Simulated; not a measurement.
**GaAs: Se on an As site**

The calculation used DFT PBEsol, scalar-relativistic, plane waves, PAW. Run with 420 eV cutoff, 3×3×3 k-mesh, Gaussian smearing of 0.02 eV, collinear spin in charge 0 alone.

Host crystal, relaxed:

```
Ga As
1.0
     0.00000    2.82898    2.82898
     2.82898    0.00000    2.82898
     2.82898    2.82898    0.00000
Ga As
1 1
Cartesian
  0.0000 0.0000 0.0000
  1.4145 1.4145 1.4145
```

Supercell of 32 atoms, rows in host cell vectors: 1 -3 1; -3 1 1; 1 1 -3. Atoms relax at the host's cell from a start displaced at random by 0.05 Å near the defect, so other minima may exist. The cell is small, so energies carry finite-size errors of tenths of an eV. The host's Kohn–Sham gap is 0.43 eV. Atoms are taken from and returned to the elements' standard states. Charged cells are corrected for image charges with the computed static dielectric tensor (mean 16.2) and aligned with the host's potential at far atoms (alignment terms reach 0.12 eV; the program doubts the alignment in some charges, where it is up to 0.12 eV). No band-filling term is added, and the Fermi level counts from the host's valence band top.

Starting moments were lost in some runs.

Defect: Se on an As site set at (0.250, 0.250, 0.250) of the host cell. Before relaxation its nearest neighbours are 4 Ga at 2.45 Å.

| charge | E_f at the valence band top (eV) | over the neutral state (eV) | moment (μB) | largest move (Å) | atoms near the site |
| --- | --- | --- | --- | --- | --- |
| +1 | -0.52 | -0.95 | 0.00 | 0.10 | 4 Ga at 2.55 Å |
| 0 | 0.43 | 0.00 | 0.00 | 0.10 | 3 Ga at 2.54 Å, 1 Ga at 2.55 Å |
| -1 | 1.88 | 1.45 | 0.00 | 0.09 | 4 Ga at 2.54 Å |

Among the charges computed the stable one is +1 at the valence band top and stays so across the gap. In charge 0, -1 the extra carrier would gain by moving to a band edge of the host, so it isn't bound in the gap. In charge 0, -1 the cell has partly filled bands: a level of the defect may be part filled, the carrier may sit in the host's bands, or levels may cross between the k points, so transitions that involve it are doubtful.

Cost: 4 runs of about 2.7 core-hours in all, on Arm Neoverse V1 (shared hosts).